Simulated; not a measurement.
## TlF: the change of pressure with volume per atom

Results calculated with an electronic-structure code, not measured. Periodic Kohn-Sham DFT of a crystal at fixed atoms; pressure and stress are positive in compression; the energy is the free energy less that of spherical unpolarised free atoms; site moments are those in the method's own spheres, positive along +z.

Cell of the first row (space group I4/mmm, No. 139):
```
cell vectors (Å)
  -1.8473     1.8473     2.9956
   1.8473    -1.8473     2.9956
   1.8473     1.8473    -2.9956
atoms (fractions of the cell vectors)
Tl  0.00000  0.00000  0.00000
F   0.50000  0.50000  0.00000
```

Settings of every row: method frozen-core PAW; functional PBE; relativity scalar; k mesh 10x10x10; filling fermi-dirac; smearing width 0.02 eV; wave cutoff 420 eV; paw set soft_2.

Atom start moment: 0 on all atoms.

Limits: no spin-orbit coupling on heavy atoms.

| row | volume per atom (Å³) | pressure (GPa) |
| --- | --- | --- |
| 1 | 20.446 | 6.584 |
| 2 | 21.305 | 4.37 |
| 3 | 21.739 | ? |
| 4 | 22.174 | 2.574 |
| 5 | 23.044 | 1.134 |

Question: what pressure should row 3 give?

Worked fit of pressure. Take u = (V_r/V)^(2/3) − 1 with V_r = 21.739 Å³ an atom, which is twice the finite (Eulerian) strain; such expansions in the strain, on which the Birch-Murnaghan equation of state is built, carry the rest volume and the bulk modulus. The shown rows have u = 0.04173, 0.01353, -0.01312, -0.03812. Least squares give pressure = 3.4232 + 67.52 × u + 196.62 × u² GPa; a straight line predicts inner rows, each left out in turn, worse (root mean square 0.2 against 0.0062 GPa). The rows lie off it by 0.001, -0.003, 0.003, -0.001. The withheld row has u = 0, so the fit gives 3.4232 + 67.52 × (0) + 196.62 × (0)² = 3.423 GPa.

The calculation gave 3.422 GPa. The fit lies 0.001 GPa (0.018 % of the column's range) above it, one unit of the last digit.

Timing: 5 timed runs behind this (inputs of 2 atoms) took 2.8 to 13 s of wall time each (median 3.3 s), on one thread of Intel Xeon 6975P-C (Granite Rapids). Launch command: `dft run input.yaml --threads 1 --pin off --max-ram 2048MiB --backend cpu --events-out ev --progress --plain --runs-dir out`. The hosts were shared, and the program was a development build.
